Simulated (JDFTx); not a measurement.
Runs of JDFTx 1.7.0 (patched build) on NbC (Niobocarbide). Symmetry: Fm-3m, No. 225, cubic system. Conventional cell: a = 4.469 Å, b = 4.469 Å, c = 4.469 Å, α = 90.00°, β = 90.00°, γ = 90.00°. Nb (site symmetry m-3m) is surrounded by 6 C at 2.23 Å. C (site symmetry m-3m) is surrounded by 6 Nb at 2.23 Å. 

| task | potentials or basis | cell | density cutoff over wavefunction cutoff | SCF threshold on the energy | further solve for the empty bands | local potential set to -Z/r beyond | gap on the mesh (eV) | pressure (GPa) | V0 of scaled cells (Å³/atom) | B0 (GPa) | largest force (eV/Å) |
| --- | --- | --- | --- | --- | --- | --- | --- | --- | --- | --- | --- |
| single point | PseudoDojo-SR-PBE-0.5-standard | atoms moved at random, drawn with an rms of 0.05 Å | 4 | 1e-08 Ha | yes | - | none | 4.0 | - | - | 0.77 |
| equation of state | PseudoDojo-SR-PBE-0.5-standard with smoothed tails | as given | 8 | 1e-09 Ha | - | 6 bohr | - | - | 11.28 | 300 | - |
| single point | PseudoDojo-SR-PBE-0.5-standard with smoothed tails | atoms moved at random, drawn with an rms of 0.05 Å | 8 | 1e-09 Ha | yes | 6 bohr | none | 4.0 | - | - | 0.77 |
| single point | PseudoDojo-SR-PBE-0.5-standard | as given | 4 | 1e-08 Ha | yes | - | none | (a) | - | - | - |
| single point | PseudoDojo-SR-PBE-0.5-standard with smoothed tails | as given | 8 | 1e-09 Ha | yes | 6 bohr | none | 3.3 | - | - | - |
| equation of state | PseudoDojo-SR-PBE-0.5-standard | as given | 4 | 1e-08 Ha | - | - | - | - | 11.29 | 300 | - |

Alike in all rows: level PBE; no spin polarisation; k mesh 10 × 10 × 10; cutoff (eV) 1116; smearing fermi-dirac 0.05 eV.

**Question.** Fill in the values left out.

**Answer.** (a) 3.4.

Caveats: forces may be off by hundredths of an eV/Å (some runs).

A k mesh can miss the band edges, and the runs leave out spin-orbit coupling on Nb.

A gap of «none» marks a metal or a gap under the smearing width.

Run times: 4 of the runs behind this (PBE single point; inputs of 2 atoms) needed 48 s to 9.6 min of wall time each, on one thread of AMD EPYC 7R43 (Zen 3) or Arm Neoverse V1. Launch command: `jdftx -c 1 -i NbC.in -o NbC.out`. The hosts were shared, so the times are rough.
